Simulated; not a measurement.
ZnCu3: what symmetry allows forces and stress to be

```xyz
4
Lattice="2.6643 0.0000 0.0000 -1.3322 2.3074 0.0000 0.0000 0.0000 8.4829" Properties=species:S:1:pos:R:3 pbc="T T T"
Zn    1.3322    0.7691   -0.2508
Cu    1.3322    0.7691    4.2301
Cu    0.0000    1.5383    2.5672
Cu    0.0000    1.5383    6.1778
```

Computed with DFT PBE, scalar-relativistic, plane waves, PAW.

Plane waves to 420 eV, a k mesh through Γ of 18×18×6 on the computed 4-atom cell and Gaussian smearing (0.10 eV); no spin polarisation.

This distorted cell has space group P3m1, with 6 operations.

Q: Without a calculation: in which directions can each atom feel a force?

A: A force must be left unchanged by every operation that keeps its atom in place, so it lies in the space that those operations leave fixed. Atoms that the group maps onto each other feel forces of one size.
| atom | site symmetry | operations at the site | equivalent to atom | allowed force (Cartesian) |
| --- | --- | --- | --- | --- |
| Zn1 | 3m. | 6 | 1 | along (0.00, 0.00, 1.00) |
| Cu2 | 3m. | 6 | 2 | along (0.00, 0.00, 1.00) |
| Cu3 | 3m. | 6 | 3 | along (0.00, 0.00, 1.00) |
| Cu4 | 3m. | 6 | 4 | along (0.00, 0.00, 1.00) |

That leaves 4 independent force components of 12, tied by 1 condition that the forces sum to zero, so 3 remain. A relaxation in this cell that keeps the symmetry moves the atoms in these directions alone.

Q: And the stress tensor?

A: It must be invariant under the point group, which leaves 2 independent components: yz, xz, xy vanish; xx = yy.

Q: Do the computed values obey this?

A: Yes. Forces (eV/Å):
```
Zn1  0.000  0.000  0.835
Cu2  0.000  0.000  2.122
Cu3  0.000  0.000 -3.220
Cu4  0.000  0.000  0.262
```

Stress (GPa, compression positive, xx yy zz yz xz xy): 2.33 2.33 15.01 0.00 0.00 0.00. The program imposes the same operations on density, forces and stress, so this confirms the analysis and is no independent test of the calculation.

The PBE single point behind this (4 atoms in its input) needed 91 s on one thread (processor not recorded). Command: `dft run input.yaml --threads 1 --pin off --max-ram 1331MiB --backend cpu --events-out ev --progress --plain --runs-dir out`. The program was a development build.
